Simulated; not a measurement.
Debugging a G0W0 quasiparticle calculation of AlN, space group F-43m (the Python package of the program (0.2.0)).

Script `run_gw.py`:
```python
# -*- coding: utf-8 -*-
import dft as az
import numpy as np

XC = "pbesol"
KMESH = (4, 4, 4)
SMEARING = "fixed"


def main():
    vectors = np.array([
        [0.0, 2.183994, 2.183994],
        [2.183994, 0.0, 2.183994],
        [2.183994, 2.183994, 0.0],
    ])
    system = (
        az.Lattice.of(vectors)
        .atom("Al", (0.0, 0.0, 0.0))
        .atom("N", (0.75, 0.75, 0.75))
    )

    base = (
        system
        .functional(XC)
        .basis(19 * az.Ha)
        .kpoints(mesh=KMESH)
        .occupations(SMEARING)
        .gw(empty_bands=60, screening_cutoff=80, quasiparticle_bands=("v3", "c1"))
    )
    events = []
    done = base.session().plan().execute(on_event=events.append, runs_dir="gw_run")
    gw = next(e["data"] for e in events if e["event"] == "gw_qp")
    top = gw["frontier_bands"]["highest_filled_band"]
    print(" k band    E_KS   Sigma_x  Sigma_c     Vxc      Z    E_QP (eV)")
    for qp in gw["qp"]:
        print(f"{qp['ik']:2d} {qp['band']:4d} {qp['eps_ks_ev']:7.3f} {qp['sigma_x_ev']:9.3f} {qp['sigma_c_at_ks_ev']:8.3f} {qp['vxc_ev']:8.3f} {qp['z']:6.3f} {qp['e_qp_ev']:8.3f}")
    for key, label in (("eps_ks_ev", "Kohn-Sham"), ("e_qp_ev", "G0W0")):
        filled = max(qp[key] for qp in gw["qp"] if qp["band"] <= top)
        empty = min(qp[key] for qp in gw["qp"] if qp["band"] > top)
        print(f"{label} gap on the mesh: {empty - filled:.3f} eV")
    print("static dielectric eigenvalues (RPA, this mesh):", [round(e, 3) for e in gw["screening"][0]["eps_tensor_eigenvalues"]])


if __name__ == "__main__":
    main()
```

```console
$ python run_gw.py
Traceback (most recent call last):
  File "run_gw.py", line 45, in <module>
    main()
    ~~~~^^
  File "run_gw.py", line 24, in main
    .functional(XC)
     ^^^^^^^^^^
AttributeError: 'Crystal' object has no attribute 'functional'
$ echo $?
1
```

What is wrong, and how is it mended?

The fault: settings are called on the crystal, without .calculation(). Mended:

```diff
--- before
+++ after
@@ -22,3 +22,3 @@
     base = (
-        system
+        system.calculation()
         .functional(XC)
```

After the fix:

Running `python run_gw.py` prints:
```text
 k band    E_KS   Sigma_x  Sigma_c     Vxc      Z    E_QP (eV)
 0    2   6.905   -21.793    3.396  -17.602  0.789    6.280
 0    3   6.905   -21.793    3.396  -17.602  0.789    6.280
 0    4   6.905   -21.793    3.396  -17.602  0.789    6.280
 0    5  11.008    -9.644   -3.903  -14.577  0.818   11.845
 1    2   3.608   -20.450    3.692  -15.514  0.782    2.642
 1    3   6.647   -21.762    3.426  -17.499  0.788    5.990
 1    4   6.647   -21.762    3.426  -17.499  0.788    5.990
 1    5  13.268    -9.411   -4.171  -14.826  0.811   14.271
 2    2   0.980   -19.630    4.203  -13.845  0.769   -0.222
 2    3   6.421   -21.783    3.472  -17.435  0.788    5.734
 2    4   6.421   -21.783    3.472  -17.435  0.788    5.734
 2    5  14.164    -7.841   -4.419  -13.420  0.823   15.113
 3    2   3.990   -20.770    3.637  -15.966  0.783    3.082
 3    3   5.914   -21.381    3.494  -16.915  0.787    5.153
 3    4   5.914   -21.381    3.494  -16.915  0.787    5.153
 3    5  12.760    -8.042   -4.098  -13.222  0.816   13.638
 4    2   2.076   -19.975    3.984  -14.538  0.776    0.959
 4    3   4.543   -20.598    3.564  -15.877  0.785    3.640
 4    4   5.698   -21.394    3.532  -16.857  0.787    4.911
 4    5  12.657    -6.438   -4.208  -11.606  0.822   13.442
 5    2   2.493   -20.112    3.896  -14.826  0.777    1.420
 5    3   4.394   -20.575    3.613  -15.774  0.785    3.468
 5    4   6.377   -21.699    3.448  -17.371  0.788    5.686
 5    5  14.597    -7.044   -4.522  -12.788  0.808   15.579
 6    2   1.947   -20.243    4.096  -14.670  0.774    0.815
 6    3   5.110   -21.229    3.622  -16.500  0.785    4.246
 6    4   5.110   -21.229    3.622  -16.500  0.785    4.246
 6    5  10.071    -5.774   -3.911  -10.391  0.832   10.656
 7    2   3.092   -20.754    3.868  -15.562  0.779    2.069
 7    3   3.411   -20.008    3.767  -14.898  0.781    2.370
 7    4   4.161   -19.532    3.366  -14.972  0.788    3.226
 7    5  12.830    -7.607   -3.959  -12.636  0.815   13.698
Kohn-Sham gap on the mesh: 3.166 eV
G0W0 gap on the mesh: 4.376 eV
static dielectric eigenvalues (RPA, this mesh): [5.209, 5.209, 5.209]
```

Reading the output:
- Total energies depend on the potentials; only differences at equal settings carry meaning. A total without «per atom» is that of the whole cell that was run.
- Energy and stress may still move on a finer k-point mesh.
- The structure comes from a database of computed cells and needn't be a stable or known phase.
- Mesh, empty bands and screening cutoff are small, so the quasiparticle gap isn't converged, and it is read on the mesh points alone. Spin-orbit coupling is left out, which matters for heavy elements.
- Timing: 4.2 s on 1 thread of Arm Neoverse V1 (shared host), peak memory 0.33 GiB.
